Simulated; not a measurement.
Structure search for Mn₃B₄

Method: DFT PBE, scalar-relativistic, plane waves, PAW. All cells share a 420 eV cutoff and Γ-centred k meshes spaced at most about 0.3 Å⁻¹ (about 0.25 or finer for metals, 2π included). Spin is collinear in cells that carry moments; the others ran without spin or lost their moments.

The zero of energy is the elements' standard structures at the same level; no fitted shifts are applied.

These are static total energies at zero pressure. Larger cells and other orderings weren't all tried, so the list isn't exhaustive. The magnetic state reached may not be the lowest.

Invented guesses and database cells were relaxed alike, and ends that match in structure, energy and magnetic state were merged. ΔE counts from the first row. Coordination counts B atoms around Mn (those within 1.25 times the shortest such distance or 1.15 times the sum of covalent radii, 1.27 where that leaves under three; a plus sign parts nearer from farther groups; the shortest distance is added where it exceeds 1.18 times the sum of covalent radii; a slash parts the counts of unlike sites). The ends were matched against large subsets of the Crystallography Open Database and the Materials Project, so a missing match doesn't prove that a structure is unreported.

```tsv
#	reached from	type and space group	atoms	Å³/atom	coordination	ΔE (meV/atom)	gap on mesh (eV)	moments	in databases
1	a cell as deposited in COD	Immm (No. 71)	7	8.0	Mn 7/12	0	0.00	parallel, 1.7 μB	COD
2	a cell proposed by chemical analogy	P6_3/mmc (No. 194)	14	8.1	Mn 6/12	184	0.00	none	no match
3	a cell proposed by chemical analogy	I-43d (No. 220)	14	8.0	Mn 8	449	0.00	parallel, 0.4 μB	no match
4	random cell	Im-3m (No. 229)	7	8.6	Mn 8	562	0.00	parallel, 1.2 μB	no match
5	random cell	P6/mmm (No. 191)	7	9.9	Mn 6/12+12 from 4.0 Å	632	0.00	opposed, unequal moments (Mn +1.2, Mn -3.2 μB)	no match
6	random cell	P6/mmm (No. 191)	7	16.8	Mn 2	1908	0.00	parallel, 2.8 μB, with smaller opposite ones on B	no match
```

The lowest: Space group Immm (No. 71), orthorhombic, a = 2.954 Å, b = 2.969 Å, c = 12.763 Å. Around Mn on a site of symmetry mm2 lie 7 B at 2.13–2.18 Å; Mn on a site of symmetry mmm is surrounded by 12 B at 2.26–2.35 Å; B on its first site is surrounded by 3 B at 1.71–1.76 Å, 2 Mn at 2.13 Å and 4 Mn at 2.26 Å; B on its second site is surrounded by 2 B at 1.76 Å, 5 Mn at 2.17–2.18 Å and 2 Mn at 2.35 Å. Its energy over the elements is −0.40 eV/atom. It is a structure that the Crystallography Open Database (COD) lists.

```cif
data_structure
_symmetry_space_group_name_H-M 'P 1'
_symmetry_Int_Tables_number 1
_cell_length_a 6.7162
_cell_length_b 6.7162
_cell_length_c 6.7162
_cell_angle_alpha 154.589
_cell_angle_beta 154.461
_cell_angle_gamma 36.337
_cell_volume 55.97
loop_
_atom_site_label
_atom_site_type_symbol
_atom_site_fract_x
_atom_site_fract_y
_atom_site_fract_z
_atom_site_occupancy
Mn1 Mn 0.31363 0.31363 0.00000 1
Mn2 Mn 0.68637 0.68637 0.00000 1
Mn3 Mn 0.50000 0.00000 0.50000 1
B1 B 0.06716 0.56716 0.50000 1
B2 B 0.93284 0.43284 0.50000 1
B3 B 0.14253 0.14253 0.00000 1
B4 B 0.85747 0.85747 0.00000 1
```

The second: Space group P6_3/mmc (No. 194), hexagonal, a = 2.967 Å, c = 14.894 Å. Mn on a site of symmetry -6m2 has 12 B at 2.24–2.26 Å; Mn on a site of symmetry 3m has 6 B at 2.09–2.10 Å; around B on its first site lie 3 B at 1.71 Å, 3 Mn at 2.10 Å and 3 Mn at 2.24 Å; around B on its second site lie 3 B at 1.71 Å, 3 Mn at 2.09 Å and 3 Mn at 2.26 Å. Counting B atoms around Mn, the first has Mn 7/12 and the second has Mn 6/12. The first holds B–B chains (shortest 1.71 Å); the second holds B–B nets (shortest 1.71 Å). Cells relaxed within their symmetry can be saddle points. Some candidate types were left out of the draw beforehand, so a known form may be missing.
